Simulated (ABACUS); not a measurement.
LaSi3Ru:

```
La Ru Si
1.0
    -2.13273    2.13273    4.98223
     2.13273   -2.13273    4.98223
     2.13273    2.13273   -4.98223
La Ru Si
1 1 3
Direct
  0.99929 0.99929 0.00000
  0.65565 0.65565 0.00000
  0.76066 0.26066 0.50000
  0.26066 0.76066 0.50000
  0.41773 0.41773 0.00000
```

The cell is a database's computed one.

| Item | Value |
| --- | --- |
| Program | ABACUS 3.10.1 |
| Task | single point |
| Functional | PBE |
| Potentials or basis | PseudoDojo NC SR 0.4.1 PBE standard |
| Cutoff | 1510 eV |
| Density cutoff | 6041 eV |
| Basis | plane waves |
| k mesh | 9 × 9 × 9 |
| Occupations | fermi-dirac, width 0.05 eV |
| Spin | no spin polarisation |

On this cell: pressure 0.9 GPa; largest force 0.079 eV/Å; band gap on the k mesh none (metal or under the smearing width).

The same run follows on a disturbed copy (atoms moved at random, drawn with an rms of 0.05 Å):

```xyz
5
Lattice="-2.1327 2.1327 4.9822 2.1327 -2.1327 4.9822 2.1327 2.1327 -4.9822" Properties=species:S:1:pos:R:3 pbc="T T T"
La   -0.0091    0.0296    9.9752
Ru    0.0075    0.0407    6.4888
Si    0.0055    2.1078    2.6015
Si    2.1303    0.0385    2.6135
Si    0.0381   -0.0244    4.2116
```

Task: What changes?

Result: The energy (extrapolated to zero smearing) moves by +13.6 meV/atom; pressure 1.0 GPa; largest force 1.281 eV/Å; band gap on the k mesh none (metal or under the smearing width).

Forces on the atoms (eV/Å):
```
La   0.228 -0.185 -0.136
Ru  -0.030 -0.123  1.274
Si  -0.007  0.114 -0.036
Si   0.041 -0.059 -0.134
Si  -0.231  0.253 -0.968
```

Stress tensor (GPa, compression positive):
```
 0.36 -0.07  0.06
-0.07  0.25  0.26
 0.06  0.26  2.47
```

Caveats: there are fewer bands than atomic start orbitals, so a level may be missed at k points of high symmetry.

Time and hardware: of two timed runs behind this (PBE single point; inputs of 5 atoms), the shorter needed 3.5 min of wall time and the longer 15 min, on 4 MPI ranks of Intel Xeon 6975P-C (Granite Rapids). Launch command: `OMP_NUM_THREADS=1 mpirun -np 4 abacus > log`. The hosts were shared with other jobs, which can slow a run.
